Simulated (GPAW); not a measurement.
# MgO2 (Pa-3) in GPAW: single point with PBE

Aim: the single point of MgO2 with PBE.

Program: GPAW 26.7.0. These are calculated values, not measurements. Logs are shortened: lines on timing, memory, paths and dates and some standing lists are left out, and cuts for length are marked. The log counts tension as positive stress, the text compression.

## 1. The crystal as given

It takes space group Pa-3 (No. 205, cubic). The conventional cell has a = 4.829 Å, b = 4.829 Å, c = 4.829 Å, α = 90.00°, β = 90.00°, γ = 90.00°. Around Mg (site symmetry -3) lie 6 O at 2.07 Å. O (site symmetry 3) is surrounded by 1 O at 1.50 Å.

The cell is a database's computed one.

## 2. Single point, PBE

run.py

```python
from ase.dft.bandgap import bandgap
from ase.io import read, write
from ase.units import GPa
from gpaw import GPAW, PW

atoms = read('POSCAR')

calc = GPAW(mode=PW(650),
            xc='PBE',
            kpts={'size': (3, 3, 3), 'gamma': True},
            occupations={'name': 'fermi-dirac', 'width': 0.01},
            setups={'Mg': '2'},
            nbands=-27,
            convergence={'density': 1e-05, 'energy': 1e-05},
            maxiter=150,
            txt='gpaw.txt')
atoms.calc = calc
energy = atoms.get_potential_energy()
forces = atoms.get_forces()
stress = atoms.get_stress()
calc.write('gs.gpw')
write('result.traj', atoms)
print(f'Energy: {energy:.6f} eV')
print('Forces (eV/A):')
print(forces.round(4))
print('Stress (GPa):', (stress / GPa).round(3))
print('Fermi level:', round(calc.get_fermi_level(), 4), 'eV')
print(f'Gap: {bandgap(calc)[0]:.4f} eV, direct: {bandgap(calc, direct=True)[0]:.4f} eV')
```

POSCAR

```
MgO2
1.0
    4.8286124700      0.0000000000      0.0000000000
    0.0000000000      4.8286124700      0.0000000000
    0.0000000000      0.0000000000      4.8286124700
Mg O
4 8
Direct
    0.0000000000      0.0000000000      0.0000000000
    0.5000000000      0.0000000000      0.5000000000
    0.5000000000      0.5000000000      0.0000000000
    0.0000000000      0.5000000000      0.5000000000
    0.5894244400      0.9105755600      0.0894244400
    0.9105755600      0.0894244400      0.5894244400
    0.0894244400      0.5894244400      0.9105755600
    0.4105755600      0.4105755600      0.4105755600
    0.5894244400      0.5894244400      0.5894244400
    0.9105755600      0.4105755600      0.0894244400
    0.0894244400      0.9105755600      0.4105755600
    0.4105755600      0.0894244400      0.9105755600
```

Potentials or basis: GPAW PAW data sets (gpaw-data 1.2.1), other valence, pw.

Launch:

```bash
OMP_NUM_THREADS=1 python run.py
```

gpaw.txt:

```text
__  _  _
 | _ |_)|_||  |
 |__||  | ||/\| - 26.7.0

Input parameters:
  mode=PW(ecut=650.0),
  convergence={'density': 1e-05, 'energy': 1e-05},
  kpts=MonkhorstPack(size=(3, 3, 3), gamma=True),
  maxiter=150,
  nbands=-27,
  occupations=Occupations(name='fermi-dirac', width=0.01),
  setups={'Mg': '2'},
  xc=XC(name='PBE')

Diagonalizing LCAO Hamiltonian
Converting LCAO to pw mode
    .-----------.
   /|           |
  / O           |
 *  | O         |
 | MgO    O     |
 |  |  O    O   |
 |  .--Mg--O----.
 | /     Mg  O /
 |/           /
 Mg----------*

Atoms  # Å, Bohr magnetons
|    | symbol |        x |        y |        z |    initial magnetic moments |
|----|--------|----------|----------|----------|-----------------------------|
|  0 |     Mg | 0.000000 | 0.000000 | 0.000000 | ( 0.0000,  0.0000,  0.0000) |
|  1 |     Mg | 2.414306 | 0.000000 | 2.414306 | ( 0.0000,  0.0000,  0.0000) |
|  2 |     Mg | 2.414306 | 2.414306 | 0.000000 | ( 0.0000,  0.0000,  0.0000) |
|  3 |     Mg | 0.000000 | 2.414306 | 2.414306 | ( 0.0000,  0.0000,  0.0000) |
|  4 |      O | 2.846102 | 4.396817 | 0.431796 | ( 0.0000,  0.0000,  0.0000) |
|  5 |      O | 4.396817 | 0.431796 | 2.846102 | ( 0.0000,  0.0000,  0.0000) |
|  6 |      O | 0.431796 | 2.846102 | 4.396817 | ( 0.0000,  0.0000,  0.0000) |
|  7 |      O | 1.982510 | 1.982510 | 1.982510 | ( 0.0000,  0.0000,  0.0000) |
|  8 |      O | 2.846102 | 2.846102 | 2.846102 | ( 0.0000,  0.0000,  0.0000) |
|  9 |      O | 4.396817 | 1.982510 | 0.431796 | ( 0.0000,  0.0000,  0.0000) |
| 10 |      O | 0.431796 | 4.396817 | 1.982510 | ( 0.0000,  0.0000,  0.0000) |
| 11 |      O | 1.982510 | 0.431796 | 4.396817 | ( 0.0000,  0.0000,  0.0000) |

Unit cell  # Å
| periodic |        x |        y |        z |  lengths |    angles |
|----------|----------|----------|----------|----------|-----------|
|      yes | 4.828612 | 0.000000 | 0.000000 | 4.828612 | 90.000000 |
|      yes | 0.000000 | 4.828612 | 0.000000 | 4.828612 | 90.000000 |
|      yes | 0.000000 | 0.000000 | 4.828612 | 4.828612 | 90.000000 |

Number of symmetries: 6
Symmetry operations  # r_c * U_cc + t_c -> r_c
|   | kind |            matrix            |
|---|------|------------------------------|
| 0 |  E   |  1, 0, 0,  0, 1, 0,  0, 0, 1 |
| 1 |  C3  |  0, 1, 0,  0, 0, 1,  1, 0, 0 |
| 2 |  C3  |  0, 0, 1,  1, 0, 0,  0, 1, 0 |
| 3 |  S6  |  0, 0,-1, -1, 0, 0,  0,-1, 0 |
| 4 |  S6  |  0,-1, 0,  0, 0,-1, -1, 0, 0 |
| 5 |  i   | -1, 0, 0,  0,-1, 0,  0, 0,-1 |

BZ-sampling:
  Number of BZ points: 27
  Number of IBZ points: 6

  Monkhorst-Pack size: [3, 3, 3]
  Monkhorst-Pack shift: [0, 0, 0]

K-points  # in reciprocal-cell coordinates
|   |                                coordinates |     weight |
|---|--------------------------------------------|------------|
| 0 | (  0.00000000,   0.00000000,   0.00000000) | 0.03703704 |
| 1 | (  0.33333333,   0.00000000,  -0.33333333) | 0.22222222 |
| 2 | (  0.33333333,   0.00000000,   0.00000000) | 0.22222222 |
| 3 | (  0.33333333,   0.33333333,  -0.33333333) | 0.22222222 |
| 4 | (  0.33333333,   0.33333333,   0.00000000) | 0.22222222 |
| 5 | (  0.33333333,   0.33333333,   0.33333333) | 0.07407407 |

Plane wave coefficients: 4254
Cutoff: 650.0 eV

Spin-components: 1 (collinear spins)
Bands:           55
Projectors:      52
Spin-degeneracy: 2
Datatype:        complex128

Density:
  Valence electrons: 56.0
  Components: 1
  Grid points: [30 30 30]
  Charge: 0.0  # |e|

Potential:
  Grid points: [30 30 30]

species:
  Mg:
    name:    Magnesium
    Z:       12.0
    valence: 2
    core:    10
    charge:  0.0  # [|e|]
    compensation charges:
      type: gauss
      rc: 0.32  # [Å]
      lmax: 2
    cutoffs:
      filter: 1.86  # [Å]
      core: 2.86  # [Å]
    projectors
    | kind |    occ | energy [eV] | rcut [Å] |
    |------|--------|-------------|----------|
    |   3s |  2.000 |      -4.705 |    1.005 |
    |   3p |  0.000 |      -1.330 |    1.058 |
    |    s |        |      22.506 |    1.005 |

    Using partial waves for Mg as LCAO basis

  O:
    name:    Oxygen
    Z:       8.0
    valence: 6
    core:    2
    charge:  0.0  # [|e|]
    compensation charges:
      type: gauss
      rc: 0.21  # [Å]
      lmax: 2
    cutoffs:
      filter: 1.17  # [Å]
      core: 0.83  # [Å]
    projectors
    | kind |    occ | energy [eV] | rcut [Å] |
    |------|--------|-------------|----------|
    |   2s |  2.000 |     -23.961 |    0.688 |
    |   2p |  4.000 |      -9.029 |    0.598 |
    |    s |        |       3.251 |    0.688 |
    |    p |        |      18.182 |    0.598 |
    |    d |        |       0.000 |    0.619 |

    Using partial waves for O as LCAO basis

Reference energy: -38125.397922  # eV

eigensolver:
  PPCG
  Converge bands: occupied
  niter=2

density mixing:
  MSR1-Mixer
  Pratt-step length: 0.05
  Maximum mixing coefficient: 0.75
  Old densities: 10
  SVD Regularization: 0.005
  Good broyden scale: 1.0
  Trust region scale: 1.0
  Backstep threshold: 4.0
  History deletion threshold: 6.0
  Fourier metric: weight=20.0, sigma=0.015

occupation numbers:
  Fermi-Dirac:
    width: 0.0100  # eV

poisson solver:
  ecut: 5200.0  # eV

xc functional:
  name: PBE with 2 nearest neighbor stencil

convergence criteria:
- Maximum integral of absolute [dens]ity change: 1e-05 electrons / valence electron
- Maximum [total energy] change in last 3 cyles: 1e-05 eV / valence electron
- Maximum integral of absolute [eigenst]ate change: 4e-08 eV^2 / valence electron
maximum number of iterations: 150

SCF iterations
|iter     | |      energy | eigst |  dens |
|---------|-|-------------|-------|-------|
|iter:   1| |  -71.905348 | +0.08 |       |
|iter:   2| |  -71.036684 | -2.08 | -0.78 |
|iter:   3| |  -67.312009 | -1.34 | -0.82 |
|iter:   4| |  -67.255715 | -2.59 | -1.39 |
|iter:   5| |  -67.258659 | -3.51 | -1.93 |
|iter:   6| |  -67.259314 | -5.11 | -2.65 |
|iter:   7| |  -67.259370 | -6.11 | -3.14 |
|iter:   8| |  -67.259384c| -6.74 | -3.53 |
|iter:   9| |  -67.259385c| -8.53c| -4.41 |
|iter:  10| |  -67.259385c| -7.67c| -4.79 |
|iter:  11| |  -67.259385c| -9.10c| -5.89c|

Converged in 11 steps
Energy contributions relative to reference atoms: (reference = -38125.397922)

Energy contributions:
  Kinetic:          79.075539
  Coulomb:         -69.783093
  Zero:              1.758644
  External:          0.000000
  Xc:              -78.310476
  Entropy:          -0.000000
  Spinorbit:         0.000000
  ----------------------------
  Free energy:     -67.259385
  Extrapolated:    -67.259385

dipole moment: (-13.925857, -13.925857, -13.925857)  # |e|*Ang

Fermi level: 5.298
Eigenvalues  # (at kpt = [0.000, 0.000, 0.000])
| band index |      eig [eV] | occ [0-2] |
|------------|---------------|-----------|
|          0 |       -16.582 |     2.000 |
|        ... |               |           |
|         20 |         2.558 |     2.000 |
|         21 |         2.558 |     2.000 |
|         22 |         2.558 |     2.000 |
|         23 |         4.077 |     2.000 |
|         24 |         4.077 |     2.000 |
|         25 |         4.077 |     2.000 |
[... 8 lines left out ...]
|         34 |        15.659 |     0.000 |
|         35 |        15.659 |     0.000 |
|        ... |               |           |
|         54 |        24.826 |     0.000 |

Gap: 3.993 eV
Transition (v -> c):
  (s=0, k=0, n=27, [0.00, 0.00, 0.00]) -> (s=0, k=4, n=28, [0.33, 0.33, 0.00])
Direct/indirect transitions are different
Direct gap: 4.071 eV
Transition at: (s=0, k=2, n=27, [0.33, 0.00, 0.00])

Forces  # eV/Ang
|        x |        y |        z |
|----------|----------|----------|
| -0.00000 | -0.00000 |  0.00000 |  # Mg   0
|  0.00000 |  0.00000 |  0.00000 |  # Mg   1
|  0.00000 |  0.00000 |  0.00000 |  # Mg   2
| -0.00000 |  0.00000 |  0.00000 |  # Mg   3
| -0.05306 |  0.05305 | -0.05305 |  # O    4
|  0.05305 | -0.05305 | -0.05306 |  # O    5
| -0.05305 | -0.05306 |  0.05305 |  # O    6
|  0.05305 |  0.05305 |  0.05305 |  # O    7
| -0.05305 | -0.05305 | -0.05305 |  # O    8
|  0.05305 |  0.05306 | -0.05305 |  # O    9
| -0.05305 |  0.05305 |  0.05306 |  # O   10
|  0.05306 | -0.05305 |  0.05305 |  # O   11

Stress tensor  # eV/Ang^3
|         x |         y |         z |
|-----------|-----------|-----------|
| -0.020343 |  0.000000 |  0.000000 |
|  0.000000 | -0.020343 |  0.000000 |
|  0.000000 |  0.000000 | -0.020343 |

# Writing to gs.gpw (mode='')
```

stdout:

```text
Energy: -67.259385 eV
Forces (eV/A):
[[-0.     -0.      0.    ]
 [ 0.      0.      0.    ]
 [ 0.      0.      0.    ]
 [-0.      0.      0.    ]
 [-0.0531  0.0531 -0.0531]
 [ 0.0531 -0.0531 -0.0531]
 [-0.0531 -0.0531  0.0531]
 [ 0.053   0.053   0.053 ]
 [-0.053  -0.053  -0.053 ]
 [ 0.0531  0.0531 -0.0531]
 [-0.0531  0.0531  0.0531]
 [ 0.0531 -0.0531  0.0531]]
Stress (GPa): [-3.259 -3.259 -3.259  0.     0.     0.   ]
Fermi level: 5.298 eV
Gap: 3.9929 eV, direct: 4.0708 eV
```

It took 28 s on 1 thread of Arm Neoverse V2, shared host; peak memory 0.23 GiB.

Results:

- Free energy: -67.2594 eV
- Pressure: 3.3 GPa
- Largest force: 0.092 eV/Å
- Band gap on the k mesh: 3.99 eV, indirect (least direct gap 4.07 eV)

Forces on the atoms (eV/Å):
```
Mg   0.000  0.000  0.000
Mg   0.000  0.000  0.000
Mg   0.000  0.000  0.000
Mg   0.000  0.000  0.000
O   -0.053  0.053 -0.053
O    0.053 -0.053 -0.053
O   -0.053 -0.053  0.053
O    0.053  0.053  0.053
O   -0.053 -0.053 -0.053
O    0.053  0.053 -0.053
O   -0.053  0.053  0.053
O    0.053 -0.053  0.053
```

Caveat: the k mesh is coarse (spacing up to 0.43 Å⁻¹), so the values aren't converged; the cutoff is short for stress and forces, so pressures can be off by a GPa or more; an odd mesh through Γ misses points on the zone boundary, where band edges often lie.
